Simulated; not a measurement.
Input, command and steps of a relaxation.

```yaml
crystal:
  lattice:
    - [5.1455897724, 0.0, 0.0]
    - [0.0, 3.16707762, 0.0]
    - [-0.0037175149, 0.0, 5.4836534091]
  atoms:
    - { symbol: Al, position: [0.00050108, 0.5, 0.6673044] }
    - { symbol: Ga, position: [0.49913931, 0.5, 0.33514653] }
    - { symbol: Ga, position: [0.49913488, 0.0, 0.83132616] }
    - { symbol: Ga, position: [0.99990822, 0.0, 0.16624089] }
    - { symbol: "N", position: [0.11923844, 0.5, 0.34129715] }
    - { symbol: "N", position: [0.11682905, 0.0, 0.82526452] }
    - { symbol: "N", position: [0.62024701, 0.0, 0.16615093] }
    - { symbol: "N", position: [0.63260202, 0.5, 0.66727042] }
basis:
  ecutwfc: 420
kpoints:
  mp_grid: { grid: [6, 8, 6] }
hamiltonian:
  xc: pbesol
scf:
  occupations: { method: gaussian, width: 0.02 }
output:
  forces: true
  stress: true
  eigenvalues: true
relax:
  adjacent_minimum: "off"
  f_tol: 0.01
  max_steps: 40
```

```bash
dft run input.yaml --threads 2 --pin off --max-ram 5120MiB --backend cpu --events-out ev --progress --plain --runs-dir out
```

Method: DFT PBEsol, scalar-relativistic, plane waves, PAW.

Of 4 frames 3 are shown, positions in Å and forces in eV/Å; the SCF threshold varies from step to step.

```xyz
8
Lattice="5.1456 0.0000 0.0000 0.0000 3.1671 0.0000 -0.0037 0.0000 5.4837" Properties=species:S:1:pos:R:3:forces:R:3 pbc="T T T" step=1 free_energy_over_end_meV_per_atom=0.22
Al    0.0001    1.5835    3.6593    0.0202    0.0000    0.0215
Ga    2.5671    1.5835    1.8378   -0.0034    0.0000    0.0082
Ga    2.5653    0.0000    4.5587   -0.0070    0.0000   -0.0080
Ga    5.1445    0.0000    0.9116    0.0021    0.0000   -0.0100
N     0.6123    1.5835    1.8716    0.0525    0.0000   -0.1468
N     0.5981    0.0000    4.5255    0.0983    0.0000    0.1350
N     3.1909    0.0000    0.9111   -0.0044    0.0000   -0.0031
N     3.2526    1.5835    3.6591   -0.1585    0.0000    0.0030
8
Lattice="5.1456 0.0000 0.0000 0.0000 3.1671 0.0000 -0.0037 0.0000 5.4837" Properties=species:S:1:pos:R:3:forces:R:3 pbc="T T T" step=2 free_energy_over_end_meV_per_atom=0.05
Al    0.0001    1.5835    3.6592    0.0228    0.0000    0.0173
Ga    2.5672    1.5835    1.8372   -0.0072    0.0000    0.0063
Ga    2.5656    0.0000    4.5594   -0.0130    0.0000   -0.0058
Ga    5.1440    0.0000    0.9116    0.0058    0.0000   -0.0102
N     0.6134    1.5835    1.8683    0.0227    0.0000   -0.0727
N     0.6005    0.0000    4.5287    0.0420    0.0000    0.0658
N     3.1909    0.0000    0.9112    0.0073    0.0000   -0.0003
N     3.2491    1.5835    3.6590   -0.0804    0.0000   -0.0003
8
Lattice="5.1456 0.0000 0.0000 0.0000 3.1671 0.0000 -0.0037 0.0000 5.4837" Properties=species:S:1:pos:R:3:forces:R:3 pbc="T T T" step=4 free_energy_over_end_meV_per_atom=0.00
Al    0.0008    1.5835    3.6596   -0.0003    0.0000   -0.0004
Ga    2.5671    1.5835    1.8365    0.0015    0.0000    0.0027
Ga    2.5649    0.0000    4.5600    0.0025    0.0000   -0.0022
Ga    5.1443    0.0000    0.9113   -0.0043    0.0000   -0.0003
N     0.6144    1.5835    1.8652   -0.0002    0.0000   -0.0005
N     0.6022    0.0000    4.5317   -0.0015    0.0000    0.0012
N     3.1918    0.0000    0.9113    0.0030    0.0000    0.0001
N     3.2454    1.5835    3.6590   -0.0007    0.0000   -0.0006
```

The run took 63 s on 2 threads of Arm Neoverse V2, with other jobs on the host, peak memory 0.53 GiB.